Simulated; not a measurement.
The system is HfS3.

```
CELL_PARAMETERS angstrom
5.13401 0.00000 0.00000
0.00000 3.59888 0.00000
-1.20588 0.00000 9.08945
ATOMIC_POSITIONS crystal
Hf 0.71442 0.25000 0.34864
Hf 0.28558 0.75000 0.65136
S 0.47284 0.75000 0.17805
S 0.52716 0.25000 0.82195
S 0.76230 0.75000 0.55190
S 0.23770 0.25000 0.44810
S 0.12427 0.25000 0.82182
S 0.87573 0.75000 0.17818
```

The cell is a database's computed one.

Base run:

* Program: an electronic-structure code
* Functional: PBE0
* Potentials or basis: built-in PAW
* Cutoff: 420 eV
* Density cutoff: 1680 eV
* k mesh: 4 × 6 × 2
* Occupations: fixed
* Spin: no spin polarisation

Its results: band gap on the k mesh 2.68 eV, indirect (least direct gap 2.71 eV); largest force 0.040 eV/Å.

**Question.** The run is repeated on the same cell with these changes: functional from PBE0 to HSE06; level from pbe0 to hse06. What comes out?

**Answer.** Band gap on the k mesh 1.98 eV, indirect (least direct gap 2.00 eV); largest force 0.041 eV/Å.

Caveats: spin-orbit coupling is left out, which moves the levels of the heavy elements; the PAW data sets come from PBE, with cores solved anew for the run's functional, which leaves a small shift of forces and pressure.

Not every run made on this cell is shown here.

Wall time of the runs with 8 atoms in the input: PBE0 band structure, 63 s; HSE06 band structure, 69 s. They ran on one NVIDIA H100 GPU, with 2 threads of AMD EPYC 7R13 (Zen 3). Each time covers all that its run computed. The hosts were shared with other jobs. The program was a development build.
